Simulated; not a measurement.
# WSeS: equation of state

Aim: energy against volume of WSeS in PBEsol, for its equilibrium volume and stiffness.

Program: an electronic-structure code. These are calculated values, not measurements. Logs are shortened: lines on timing, memory, paths and dates and some standing lists are left out, and cuts for length are marked.

**1. Starting point**

The cell holds a slab with vacuum, 6 atoms: a = 3.248 Å, b = 3.248 Å, c = 22.773 Å, α = 90.00°, β = 90.00°, γ = 120.00°.

**2. Equation of state, PBEsol**

Potentials or basis: all-electron LAPW, scalar-relativistic.

This step only gathers the single runs of the series.

What came out:

```yaml
Equilibrium_volume: 34.01 Å³/atom
Bulk_modulus_at_fixed_shape_and_positions: 85 GPa
Pressure_derivative_of_the_bulk_modulus: 4.4
```

Energy against volume, from the lowest point:
```csv
volume (Å³/atom),energy (meV/atom)
32.593,17.04
33.286,4.30
33.980,0.00
34.673,3.29
35.367,13.37
36.060,29.54
36.754,51.14
```

Caveat: the cell was scaled at fixed shape and fractional positions, which overstates the stiffness of a crystal with free parameters, most of all of layers and chains.

The PBEsol equation of state behind this (6 atoms in its input) took 16 min of wall time on 4 threads of Arm Neoverse V1. The host was shared with other jobs. The program was a development build.
